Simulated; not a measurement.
Steps from a short run of molecular dynamics on a 2×2×1 supercell (12 atoms) of ZrSe2 (P-3m1), relaxed with r2SCAN+rVV10; forces from r2SCAN, 3×3×2 mesh, Fermi-Dirac smearing of 0.069 eV, constant energy and volume (NVE), started at 800 K. Computed, non-magnetic; the trajectory is short and the cell small, so nothing here is a converged average.

Cell vectors in Å:
```
 7.5788  0.0000  0.0000
-3.7894  6.5634  0.0000
 0.0000  0.0000  6.1807
```

Q: At 3 fs positions (Å), velocities (Å/fs) and forces (eV/Å) are
```
Zr -0.0037  0.0005  0.0111   -0.0013  0.0002  0.0037   -0.1371 -0.0103 -0.1152
Se  0.0002  2.1853  1.5728    0.0001 -0.0008  0.0015    0.0156  0.0430 -0.0731
Se  1.9047  1.0904  4.5948    0.0033 -0.0012 -0.0058   -0.0427  0.0329  0.1627
Zr -1.8775  3.2929 -0.0012    0.0057  0.0037 -0.0004   -0.1606 -0.1751 -0.0041
Se -1.9043  5.4748  1.5639   -0.0032  0.0017 -0.0015    0.0919 -0.0527  0.0441
Se -0.0099  4.3693  4.6153   -0.0033 -0.0021  0.0010    0.0624  0.0290  0.0075
Zr  3.7677  0.0053 -0.0016   -0.0072  0.0018 -0.0005    0.1987  0.1124  0.0163
Se  3.7864  2.1871  1.5802   -0.0010 -0.0002  0.0039   -0.0070 -0.0105 -0.1994
Se  5.6967  1.0839  4.6116    0.0042 -0.0033 -0.0002   -0.0743  0.0491  0.1296
Zr  1.8968  3.2783 -0.0055    0.0007 -0.0011 -0.0018    0.1127  0.0274  0.0508
Se  1.8944  5.4698  1.5712   -0.0001  0.0001  0.0009   -0.0101 -0.0273 -0.1328
Se  3.7966  4.3773  4.6097    0.0024  0.0006 -0.0009   -0.0495 -0.0179  0.1135
```
Where are the atoms one step (1.5 fs) later, and what forces do they feel?

A:
```
Zr -0.0056  0.0007  0.0167   -0.2075 -0.0161 -0.1712
Se  0.0003  2.1840  1.5750    0.0228  0.0647 -0.0820
Se  1.9096  1.0887  4.5860   -0.0622  0.0509  0.2135
Zr -1.8690  3.2985 -0.0018   -0.2414 -0.2609 -0.0028
Se -1.9091  5.4774  1.5617    0.1385 -0.0801  0.0942
Se -0.0148  4.3662  4.6168    0.0983  0.0462 -0.0198
Zr  3.7569  0.0080 -0.0024    0.2966  0.1665  0.0252
Se  3.7849  2.1867  1.5860   -0.0141 -0.0178 -0.2692
Se  5.7029  1.0790  4.6113   -0.1102  0.0735  0.1631
Zr  1.8978  3.2766 -0.0083    0.1676  0.0416  0.0761
Se  1.8942  5.4700  1.5726   -0.0145 -0.0415 -0.1694
Se  3.8002  4.3781  4.6083   -0.0739 -0.0270  0.1422
```
The temperature goes from 792.2 to 783.6 K.

Q: At 9 fs the positions in Å are
```
Zr  -0.012   0.001   0.033
Se   0.001   2.180   1.581
Se   1.924   1.084   4.560
Zr  -1.844   3.315  -0.004
Se  -1.923   5.485   1.555
Se  -0.029   4.357   4.621
Zr   3.725   0.016  -0.005
Se   3.780   2.186   1.603
Se   5.721   1.064   4.611
Zr   1.901   3.272  -0.016
Se   1.894   5.470   1.576
Se   3.811   4.381   4.605
```
What are the forces, and how far does the free energy (smearing included) lie above that of step 0, with the atoms on their sites?

A: 7.1 meV an atom; forces in eV/Å:
```
Zr  -0.417  -0.035  -0.331
Se   0.042   0.130  -0.106
Se  -0.116   0.109   0.352
Zr  -0.487  -0.510   0.019
Se   0.278  -0.164   0.244
Se   0.226   0.110  -0.118
Zr   0.584   0.314   0.054
Se  -0.045  -0.045  -0.465
Se  -0.214   0.146   0.245
Zr   0.321   0.086   0.150
Se  -0.028  -0.086  -0.266
Se  -0.145  -0.054   0.223
```

Q: At 12 fs positions (Å), velocities (Å/fs) and forces (eV/Å) are
```
Zr -0.0162  0.0019  0.0435   -0.0016  0.0001  0.0034   -0.5468 -0.0482 -0.4295
Se  0.0010  2.1781  1.5857    0.0001 -0.0007  0.0014    0.0541  0.1724 -0.1213
Se  1.9341  1.0803  4.5434    0.0032 -0.0011 -0.0055   -0.1505  0.1507  0.4323
Zr -1.8275  3.3250 -0.0048    0.0053  0.0033 -0.0004   -0.6521 -0.6674  0.0502
Se -1.9323  5.4899  1.5514   -0.0029  0.0016 -0.0013    0.3691 -0.2210  0.3409
Se -0.0387  4.3509  4.6241   -0.0031 -0.0020  0.0009    0.3278  0.1619 -0.1951
Zr  3.7044  0.0222 -0.0063   -0.0068  0.0020 -0.0005    0.7672  0.3937  0.0755
Se  3.7772  2.1847  1.6139   -0.0010 -0.0003  0.0035   -0.0711 -0.0657 -0.5840
Se  5.7336  1.0546  4.6106    0.0040 -0.0032  0.0000   -0.2803  0.1944  0.2827
Zr  1.9040  3.2683 -0.0216    0.0010 -0.0011 -0.0017    0.4093  0.1166  0.1961
Se  1.8934  5.4706  1.5787   -0.0001  0.0000  0.0007   -0.0382 -0.1156 -0.3186
Se  3.8176  4.3821  4.6025    0.0023  0.0005 -0.0007   -0.1886 -0.0719  0.2707
```
Where are the atoms one step (1.5 fs) later, and what forces do they feel?

A:
```
Zr -0.0186  0.0021  0.0486   -0.6067 -0.0549 -0.4753
Se  0.0012  2.1771  1.5877    0.0597  0.1931 -0.1286
Se  1.9389  1.0787  4.5352   -0.1675  0.1719  0.4694
Zr -1.8196  3.3299 -0.0054   -0.7349 -0.7429  0.0713
Se -1.9366  5.4923  1.5496    0.4132 -0.2490  0.3871
Se -0.0432  4.3479  4.6254    0.3830  0.1909 -0.2370
Zr  3.6943  0.0253 -0.0070    0.8560  0.4273  0.0864
Se  3.7756  2.1843  1.6190   -0.0845 -0.0760 -0.6394
Se  5.7395  1.0499  4.6106   -0.3131  0.2186  0.2968
Zr  1.9055  3.2668 -0.0242    0.4484  0.1320  0.2176
Se  1.8932  5.4706  1.5797   -0.0442 -0.1306 -0.3411
Se  3.8210  4.3829  4.6016   -0.2093 -0.0805  0.2928
```
The temperature goes from 697.9 to 673.7 K.

Q: At 15 fs the positions in Å are
```
Zr  -0.021   0.002   0.054
Se   0.001   2.176   1.590
Se   1.944   1.077   4.527
Zr  -1.812   3.335  -0.006
Se  -1.941   5.495   1.548
Se  -0.048   4.345   4.627
Zr   3.685   0.028  -0.008
Se   3.774   2.184   1.624
Se   5.745   1.045   4.611
Zr   1.907   3.265  -0.027
Se   1.893   5.471   1.581
Se   3.824   4.384   4.601
```
What are the forces, and how far does the free energy (smearing included) lie above that of step 0, with the atoms on their sites?

A: 18.1 meV an atom; forces in eV/Å:
```
Zr  -0.663  -0.062  -0.519
Se   0.065   0.213  -0.136
Se  -0.184   0.193   0.504
Zr  -0.817  -0.816   0.096
Se   0.456  -0.276   0.431
Se   0.441   0.222  -0.281
Zr   0.942   0.456   0.097
Se  -0.098  -0.086  -0.692
Se  -0.346   0.243   0.307
Zr   0.484   0.147   0.238
Se  -0.051  -0.145  -0.361
Se  -0.229  -0.089   0.314
```

Q: At 18 fs the positions in Å are
```
Zr  -0.027   0.003   0.063
Se   0.002   2.174   1.594
Se   1.953   1.074   4.511
Zr  -1.797   3.343  -0.007
Se  -1.949   5.499   1.545
Se  -0.056   4.339   4.629
Zr   3.666   0.035  -0.009
Se   3.771   2.183   1.633
Se   5.757   1.036   4.611
Zr   1.911   3.262  -0.032
Se   1.893   5.470   1.582
Se   3.831   4.385   4.599
```
What are the forces, and how far does the free energy (smearing included) lie above that of step 0, with the atoms on their sites?

A: 24.7 meV an atom; forces in eV/Å:
```
Zr  -0.759  -0.076  -0.597
Se   0.075   0.252  -0.150
Se  -0.219   0.236   0.568
Zr  -0.980  -0.953   0.155
Se   0.538  -0.329   0.513
Se   0.562   0.287  -0.372
Zr   1.107   0.498   0.119
Se  -0.124  -0.105  -0.789
Se  -0.410   0.292   0.319
Zr   0.542   0.178   0.275
Se  -0.066  -0.175  -0.393
Se  -0.266  -0.105   0.351
```

Q: At 24 fs the positions in Å are
```
Zr  -0.040   0.003   0.081
Se   0.003   2.171   1.601
Se   1.971   1.069   4.482
Zr  -1.770   3.358  -0.009
Se  -1.963   5.507   1.540
Se  -0.071   4.329   4.632
Zr   3.631   0.050  -0.011
Se   3.764   2.180   1.649
Se   5.778   1.019   4.613
Zr   1.919   3.257  -0.040
Se   1.891   5.470   1.584
Se   3.843   4.387   4.597
```
What are the forces, and how far does the free energy (smearing included) lie above that of step 0, with the atoms on their sites?

A: 38.9 meV an atom; forces in eV/Å:
```
Zr  -0.881  -0.105  -0.711
Se   0.093   0.318  -0.177
Se  -0.287   0.319   0.674
Zr  -1.279  -1.181   0.300
Se   0.679  -0.422   0.638
Se   0.812   0.424  -0.554
Zr   1.394   0.516   0.162
Se  -0.167  -0.133  -0.946
Se  -0.538   0.390   0.305
Zr   0.606   0.237   0.328
Se  -0.104  -0.230  -0.426
Se  -0.329  -0.134   0.408
```

The r2SCAN dynamics run behind this (12 atoms in its input) was stopped at its time limit after 7.6 min of wall time on 4 threads of Arm Neoverse N1, with a peak memory of 1.9 GiB. Launch command: `dft run input.yaml --threads 4 --pin off --max-ram 3686MiB --backend cpu --events-out ev --progress --plain --runs-dir out`. The host was shared, and the program was a development build.
